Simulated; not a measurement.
**Computed properties of Zr**

```xyz
1
Lattice="-1.7908 1.7908 1.7908 1.7908 -1.7908 1.7908 1.7908 1.7908 -1.7908" Properties=species:S:1:pos:R:3 pbc="T T T"
Zr    0.0000    0.0000    0.0000
```

Conventional cell: a = 3.582 Å, b = 3.582 Å, c = 3.582 Å, α = 90.00°, β = 90.00°, γ = 90.00°. Zr (atom 1) is surrounded by 8 Zr at 3.10 Å.

Structure from Materials Project entry mp-41 (possibly hypothetical), not relaxed further.

The calculation used an electronic-structure code, DFT, r2SCAN, all-electron LAPW, scalar-relativistic.

Numerical set-up: a Γ-centred 13×13×13 k mesh, Fermi–Dirac smearing of 0.05 eV, basis error target 0.25 meV/atom, no spin polarisation.

```json
{
 "Band gap": "none: bands cross the Fermi level, a metal",
 "Volume per atom": "22.97 Å³"
}
```

Problem. Give the computed value. Pressure at this cell.

Solution. -1.1 kbar.

Problem. Density of states at the Fermi level (0.2 eV bin): what does the calculation give?

Solution. 1.61 states/eV per cell.

Time and hardware: the run behind this took 17 s of wall time on one thread (processor not recorded). The program was a development build.
